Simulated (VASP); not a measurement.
# GaN (Fm-3m) in VASP: further runs

Runs on GaN. Level: PBE. Tasks: single point.

Program: VASP 6.6.1. These are calculated values, not measurements. Logs are shortened: lines on timing, memory, paths and dates and some standing lists are left out, and cuts for length are marked.

### Step 1. The crystal as given

It takes space group Fm-3m (No. 225, cubic). The conventional cell has a = 4.270 Å, b = 4.270 Å, c = 4.270 Å, α = 90.00°, β = 90.00°, γ = 90.00°. Ga (site symmetry m-3m) is surrounded by 6 N at 2.14 Å. N (site symmetry m-3m) has 6 Ga at 2.14 Å as nearest neighbours.

Measurements of this composition are mostly on another form, of space group No. 186.

### Step 2. Single point, PBE, spin-orbit coupling, no magnetisation

Input file INCAR:

```
PREC = Accurate ; ENCUT = 400
EDIFF = 1E-7 ; ISMEAR = 0
SIGMA = 0.02 ; LREAL = False
LASPH = True ; NELM = 100
ALGO = Normal ; ISIF = 2
LWAVE = False ; LCHARG = False
MAGMOM = 0 0 0 0 0 0 ; LORBIT = 11
LSORBIT = True ; GGA_COMPAT = False
GGA = PE ; NBANDS = 34
```

Input file KPOINTS:

```
regular mesh
0
Gamma
  4 4 4
```

Input file POSCAR:

```
GaN
1.0
    0.0000000000      2.1352350000      2.1352350000
    2.1352350000      0.0000000000      2.1352350000
    2.1352350000      2.1352350000      0.0000000000
Ga N
1 1
Direct
    0.0000000000      0.0000000000      0.0000000000
    0.5000000000      0.5000000000      0.5000000000
```

Potentials or basis: VASP PAW PBE potentials, release 64 (Ga_d, N).

Command:

```bash
$ cat potpaw_PBE.64/Ga_d/POTCAR potpaw_PBE.64/N/POTCAR > POTCAR
$ mpirun -np 1 vasp_ncl > vasp.out
```

OUTCAR:

```text
PREC = Accurate
   ENCUT = 400
   EDIFF = 1E-7
   ISMEAR = 0
   LREAL = False
   LASPH = True
   NELM = 100
   ISIF = 2
   LORBIT = 11
   LSORBIT = True
   GGA = PE

 Found      8 irreducible k-points:

 Following reciprocal coordinates:
            Coordinates               Weight
  0.000000  0.000000  0.000000      1.000000
  0.250000  0.000000  0.000000      8.000000
  0.500000  0.000000  0.000000      4.000000
  0.250000  0.250000  0.000000      6.000000
  0.500000  0.250000  0.000000     24.000000
 -0.250000  0.250000  0.000000     12.000000
   k-points           NKPTS =      8   k-points in BZ     NKDIM =      8   number of bands    NBANDS=     34
   number of dos      NEDOS =    301   number of ions     NIONS =      2
   total plane-waves  NPLWV =   8000
   dimension x,y,z NGX =    20 NGY =   20 NGZ =   20
   dimension x,y,z NGXF=    40 NGYF=   40 NGZF=   40
   ions per type =               1   1
   NGX,Y,Z   is equivalent  to a cutoff of  11.01, 11.01, 11.01 a.u.
   NGXF,Y,Z  is equivalent  to a cutoff of  22.02, 22.02, 22.02 a.u.
 SYSTEM =  unknown system
   PREC   = accura    normal or accurate (medium, high low for compatibility)
   ISTART =      0    job   : 0-new  1-cont  2-samecut
   ICHARG =      2    charge: 1-file 2-atom 10-const
   ISPIN  =      1    spin polarized calculation?
   LNONCOLLINEAR =      T non collinear calculations
   LSORBIT =      T    spin-orbit coupling
   LASPH  =      T    aspherical Exc in radial PAW
   ENCUT  =  400.0 eV  29.40 Ry    5.42 a.u.   4.92  4.92  4.92*2*pi/ulx,y,z
   NELM   =    100;   NELMIN=  2; NELMDL= -5     # of ELM steps
   EDIFF  = 0.1E-06   stopping-criterion for ELM
   LREAL  =      F    real-space projection
   EDIFFG = 0.1E-05   stopping-criterion for IOM
   NSW    =      0    number of steps for IOM
   IBRION =     -1    ionic relax: 0-MD 1-quasi-New 2-CG
   NFREE  =      0    steps in history (QN), initial steepest desc. (CG)
   ISIF   =      2    stress and relaxation
   ISYM   =      2    0-nonsym 1-usesym 2-fastsym
   POTIM  = 0.5000    time-step for ionic-motion
   TEBEG  =    0.0;   TEEND  =   0.0 temperature during run
   PSTRESS=    0.0 pullay stress
   NELECT =      18.0000    total number of electrons
   NUPDOWN=      -1.0000    fix difference up-down
   EMIN   =  10.00;   EMAX   =-10.00  energy-range for DOS
   EFERMI =   0.00;   METHOD = LEGACY
   ISMEAR =     0;   SIGMA  =   0.02  broadening in eV -4-tet -1-fermi 0-gaus
   EFERMI_NEDOS =   21; number of points for ismear=-14 and -15
   IALGO  =     38    algorithm
   IMIX   =      4    mixing-type and parameters
     AMIX     =   0.40;   BMIX     =  1.00
[... 249 lines left out ...]
  external PRESSURE =     -47.8148594 kB  Pullay stress =       0.0000000 kB

 VOLUME and BASIS-vectors are now :
 -----------------------------------------------------------------------------
  energy-cutoff  :      400.00
  volume of cell :       19.47
      direct lattice vectors                 reciprocal lattice vectors
     0.000000000  2.135235000  2.135235000    -0.234166263  0.234166263  0.234166263
     2.135235000  0.000000000  2.135235000     0.234166263 -0.234166263  0.234166263
     2.135235000  2.135235000  0.000000000     0.234166263  0.234166263 -0.234166263

 POSITION                                       TOTAL-FORCE (eV/Angst)
 -----------------------------------------------------------------------------------
      0.00000      0.00000      0.00000         0.000000     -0.000000      0.000000
      2.13524      2.13524      2.13524        -0.000000      0.000000     -0.000000
 -----------------------------------------------------------------------------------
    total drift:                                0.000000      0.000000      0.000000

  FREE ENERGIE OF THE ION-ELECTRON SYSTEM (eV)
  ---------------------------------------------------
  free  energy   TOTEN  =       -11.0632010511 eV

  energy  without entropy=      -11.0632010511  energy(sigma->0) =      -11.06320105

 Spin-Orbit-Coupling matrix elements

 Ion:    1  E_soc:     -0.0094164
 l=   1
     0.0000000    -0.0008038    -0.0008038
    -0.0008038     0.0000000    -0.0008038
    -0.0008038    -0.0008038     0.0000000
 l=   2
     0.0000000    -0.0001619     0.0000000    -0.0001619    -0.0006037
    -0.0001619     0.0000000    -0.0004528    -0.0001619    -0.0001509
     0.0000000    -0.0004528     0.0000000    -0.0004528     0.0000000
    -0.0001619    -0.0001619    -0.0004528     0.0000000    -0.0001509
    -0.0006037    -0.0001509     0.0000000    -0.0001509     0.0000000
 l=   3
     0.0000000     0.0000000     0.0000000     0.0000000     0.0000000     0.0000000     0.0000000
     0.0000000     0.0000000     0.0000000     0.0000000     0.0000000     0.0000000     0.0000000
     0.0000000     0.0000000     0.0000000     0.0000000     0.0000000     0.0000000     0.0000000
     0.0000000     0.0000000     0.0000000     0.0000000     0.0000000     0.0000000     0.0000000
     0.0000000     0.0000000     0.0000000     0.0000000     0.0000000     0.0000000     0.0000000
     0.0000000     0.0000000     0.0000000     0.0000000     0.0000000     0.0000000     0.0000000
     0.0000000     0.0000000     0.0000000     0.0000000     0.0000000     0.0000000     0.0000000

 Ion:    2  E_soc:     -0.0000802
 l=   1
     0.0000000    -0.0000134    -0.0000134
    -0.0000134     0.0000000    -0.0000134
    -0.0000134    -0.0000134     0.0000000
 l=   2
     0.0000000     0.0000000     0.0000000     0.0000000     0.0000000
     0.0000000     0.0000000     0.0000000     0.0000000     0.0000000
     0.0000000     0.0000000     0.0000000     0.0000000     0.0000000
     0.0000000     0.0000000     0.0000000     0.0000000     0.0000000
     0.0000000     0.0000000     0.0000000     0.0000000     0.0000000
 l=   3
     0.0000000     0.0000000     0.0000000     0.0000000     0.0000000     0.0000000     0.0000000
     0.0000000     0.0000000     0.0000000     0.0000000     0.0000000     0.0000000     0.0000000
     0.0000000     0.0000000     0.0000000     0.0000000     0.0000000     0.0000000     0.0000000
     0.0000000     0.0000000     0.0000000     0.0000000     0.0000000     0.0000000     0.0000000
     0.0000000     0.0000000     0.0000000     0.0000000     0.0000000     0.0000000     0.0000000
     0.0000000     0.0000000     0.0000000     0.0000000     0.0000000     0.0000000     0.0000000
     0.0000000     0.0000000     0.0000000     0.0000000     0.0000000     0.0000000     0.0000000

 total charge

# of ion       s       p       d       tot
------------------------------------------
    1        0.695   0.708  10.178  11.581
    2        1.245   2.440   0.000   3.685
--------------------------------------------------
tot          1.940   3.148  10.178  15.266

 magnetization (x)

# of ion       s       p       d       tot
------------------------------------------
    1        0.000   0.000  -0.000  -0.000
    2       -0.000  -0.000   0.000  -0.000
--------------------------------------------------
tot         -0.000  -0.000  -0.000  -0.000

 magnetization (y)

# of ion       s       p       d       tot
------------------------------------------
    1        0.000  -0.000  -0.000  -0.000
    2       -0.000   0.000   0.000  -0.000
--------------------------------------------------
tot         -0.000   0.000  -0.000  -0.000

 magnetization (z)

# of ion       s       p       d       tot
------------------------------------------
    1        0.000  -0.000   0.000  -0.000
    2        0.000   0.000   0.000   0.000
--------------------------------------------------
tot          0.000  -0.000   0.000   0.000
```

stdout:

```text
POSCAR found type information on POSCAR GaN
 POSCAR found :  2 types and       2 ions
 scaLAPACK will be used
 LDA part: xc-table for (Slater+PW92), standard interpolation
 POSCAR, INCAR and KPOINTS ok, starting setup
 FFT: planning ... GRIDC
 FFT: planning ... GRID_SOFT
 FFT: planning ... GRID
 WAVECAR not read
 entering main loop
```

Wall time 15 s (1 thread of Intel Xeon Platinum 8259CL at 2.50GHz (Skylake/Cascade Lake), shared host); peak memory 0.16 GiB.

These settings aren't checked as converged: the numbers below hold their error.

What came out:

* Free energy: -11.0632 eV
* Valence electrons inside the program's atomic spheres: Ga 11.58; N 3.69

Caveat: the k mesh is coarse (spacing up to 0.64 Å⁻¹), so the values aren't converged; the cutoff is under 1.25 times the usual one of these potentials, so pressure, stress and relaxed cells hold a basis-set (Pulay) error.

### Step 3. Single point, PBE, spin-orbit coupling, no magnetisation

INCAR: that of step 2 with these lines changed.

```diff
@@ -1,2 +1,2 @@
-PREC = Accurate ; ENCUT = 400
+PREC = Accurate ; ENCUT = 500
 EDIFF = 1E-7 ; ISMEAR = 0
```

KPOINTS is that of step 2.

POSCAR is that of step 2.

Potentials or basis: VASP PAW PBE potentials, release 64 (Ga_d, N).

Command:

```bash
$ cat potpaw_PBE.64/Ga_d/POTCAR potpaw_PBE.64/N/POTCAR > POTCAR
$ mpirun -np 1 vasp_ncl > vasp.out
```

Wall time 18 s (1 thread of Intel Xeon Platinum 8259CL at 2.50GHz (Skylake/Cascade Lake), shared host); peak memory 0.19 GiB.

The run converged, but some of its settings lie outside the range that counts as converged, so its numbers aren't taken as properties of the crystal.

Results:

| Quantity | Value |
| --- | --- |
| Free energy | -11.0691 eV |
| Pressure | -0.5 GPa |
| Valence electrons inside the program's atomic spheres | Ga 11.58; N 3.72 |

Caveat: the k mesh is coarse (spacing up to 0.64 Å⁻¹), so the values aren't converged.

### Step 4. Single point, PBE, spin-orbit coupling, no magnetisation

INCAR: that of step 3 with these lines changed.

```diff
@@ -1,2 +1,2 @@
-PREC = Accurate ; ENCUT = 500
+PREC = Accurate ; ENCUT = 250
 EDIFF = 1E-7 ; ISMEAR = 0
```

Input file KPOINTS:

```
regular mesh
0
Gamma
  6 6 6
```

POSCAR is that of step 3.

Command:

```bash
$ cat potpaw_PBE.64/Ga_d/POTCAR potpaw_PBE.64/N/POTCAR > POTCAR
$ mpirun -np 1 vasp_ncl > vasp.out
```

It took 10 s on 1 thread of Intel Xeon Platinum 8259CL at 2.50GHz (Skylake/Cascade Lake), shared host; peak memory 0.14 GiB.

The run converged, but a check on its numbers failed (symmetry, net force, bounds or a known fault of this set-up), so they aren't taken as properties of the crystal.

Caveat: the k mesh is coarse (spacing up to 0.42 Å⁻¹), so the values aren't converged; the cutoff lies under the usual one of these potentials, so the numbers hold a large basis-set error; the pressure on the cell as given is tens of GPa.

(Part 1 of 2 ends here.)
